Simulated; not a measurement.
Runs of the program on TaS2. Symmetry: R3m, No. 160, trigonal system. Conventional cell: a = 3.338 Å, b = 3.338 Å, c = 18.985 Å, α = 90.00°, β = 90.00°, γ = 120.00°. Ta (site symmetry 3m) is surrounded by 6 S at 2.47 Å. Around S (site symmetry 3m) lie 3 Ta at 2.47 Å. Around S (site symmetry 3m) lie 3 Ta at 2.47 Å. Measurements of this composition are mostly on another form, of space group No. 194.

```csv
screening (1/Å),share of exact exchange,gap on the mesh (eV),pressure (GPa),largest force (eV/Å)
0.2,0.5,none,-3.9,0.58
0.3,0.25,none,(c),0.22
0.2,0.3,none,-1.9,0.32
0.2,0.25,none,-1.4,(b)
0.1,0.25,none,(a),0.26
```

Alike in all rows: task single point; level HSE06 form with a typed share of exact exchange; potentials or basis built-in PAW; no spin polarisation; cell as given; k mesh 5 × 5 × 5; cutoff (eV) 420; smearing fermi-dirac 0.05 eV; the mesh is coarse, so values aren't converged.

Task: Fill in the values left out.

Result: (a) -1.6; (b) 0.25; (c) -1.1.

Caveats: all runs use coarse meshes; the PAW data sets come from PBE, with cores solved anew for the run's functional, which leaves a small shift of forces and pressure; the thresholds are loose for stress.

A k mesh can miss the band edges, and the runs leave out spin-orbit coupling on Ta.

A gap of «none» marks a metal or a gap under the smearing width.

Timing: 5 timed runs behind this (inputs of 3 atoms) took 47 to 62 s of wall time each (median 52 s), on 2 threads of AMD EPYC 7R13 (Zen 3). Launch command: `dft run input.yaml --threads 2 --pin off --max-ram 5632MiB --backend cpu --events-out ev --progress --plain --runs-dir out`. The hosts were shared, so the times are rough. The program was a development build.
